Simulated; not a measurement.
**Relaxing vanadium (bcc)**

Theory: DFT, RPBE, plane waves (420 eV) with PAW, scalar-relativistic. (PAW data from PBE, frozen cores regenerated.)

k-point mesh 15×15×15, Fermi-Dirac smearing 0.1 eV, no spin polarisation. Cell and atoms relax.

Starting structure:

```cif
data_structure
_symmetry_space_group_name_H-M 'P 1'
_symmetry_Int_Tables_number 1
_cell_length_a 2.6189
_cell_length_b 2.6189
_cell_length_c 2.6189
_cell_angle_alpha 109.471
_cell_angle_beta 109.471
_cell_angle_gamma 109.471
_cell_volume 13.83
loop_
_atom_site_label
_atom_site_type_symbol
_atom_site_fract_x
_atom_site_fract_y
_atom_site_fract_z
_atom_site_occupancy
V1 V 0.00000 0.00000 0.00000 1
```

Task: The pressure at the start is -0.2 GPa. By how much does the volume change?

Result: From 13.83 to 13.81 Å³ per atom, -0.2 %. The final cell has a = 3.022 Å.

Task: How much energy does the relaxation gain?

Result: 0.0 meV per atom.

Path of the relaxation (the plane waves are chosen anew near the end, which can shift the energy a little):

| step | E − E(final) (meV/atom) | V (Å³/atom) | P (GPa) | max force (eV/Å) |
| --- | --- | --- | --- | --- |
| 0 | 0.02 | 13.827 | -0.23 | 0.000 |
| 1 | -0.01 | 13.805 | 0.03 | 0.000 |
| 2 | 0.00 | 13.805 | 0.03 | 0.000 |

A run of the RPBE relaxation behind this took 1.9 s (wall time) on 4 threads (processor not recorded). The program was a development build.
